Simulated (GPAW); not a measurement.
Input of a GPAW 26.7.0 run:

Contents of run.py:

```python
from ase import Atoms
from ase.filters import FrechetCellFilter
from ase.io import write
from ase.optimize import BFGS
from ase.units import GPa
from gpaw import GPAW, PW, setup_paths

setup_paths.insert(0, '.')

atoms = Atoms(['Ga', 'Ga'],
              cell=[[1.383, -4.0265, 0.0],
                    [1.383, 4.0265, 0.0],
                    [-0.1174474948, 0.0, 3.3299294416]],
              scaled_positions=[[0.131, 0.869, 0.75],
                                [0.869, 0.131, 0.25]],
              pbc=True)

calc = GPAW(mode=PW(600),
            xc='PBEsol',
            kpts={'size': (7, 7, 6), 'gamma': True},
            occupations={'name': 'fermi-dirac', 'width': 0.05},
            nbands=10,
            convergence={'density': 1e-05, 'forces': 0.0001},
            maxiter=150,
            txt='gpaw.txt')
atoms.calc = calc
opt = BFGS(FrechetCellFilter(atoms, scalar_pressure=30 * GPa), trajectory='relax.traj', logfile='-')
done = opt.run(fmax=0.02, steps=60)
calc.write('gs.gpw')
write('result.traj', atoms)
print('Converged:', done)
print('Cell:', atoms.cell.cellpar().round(4))
print('Volume:', round(atoms.get_volume(), 4))
print(atoms.get_scaled_positions().round(5))
```

Potentials or basis: PAW data sets generated in the run's folder for this functional, pw.

Command:

```sh
$ gpaw-setup -f PBEsol Ga
$ OMP_NUM_THREADS=1 python run.py
```

Question: Predict the band gap on the k mesh.

Answer: None (metal or under the smearing width).

Question: Estimate the relaxed volume.

Answer: 14.10 Å³/atom.

Forces in eV/Å, atoms in the order of the input:
```
Ga   0.000 -0.005  0.000
Ga   0.000  0.005  0.000
```

Caveat: the real-space grid changes only in steps as the cell moves; the volume moved by over 15 % at a fixed basis, so the end points are rough; the program warned that so skewed a cell can give wrong results.

Cost: the PBEsol cell relaxation behind this (2 atoms in its input) took 6.5 min (wall time) on one thread of Arm Neoverse V1. The host was shared with other jobs, which can slow a run.
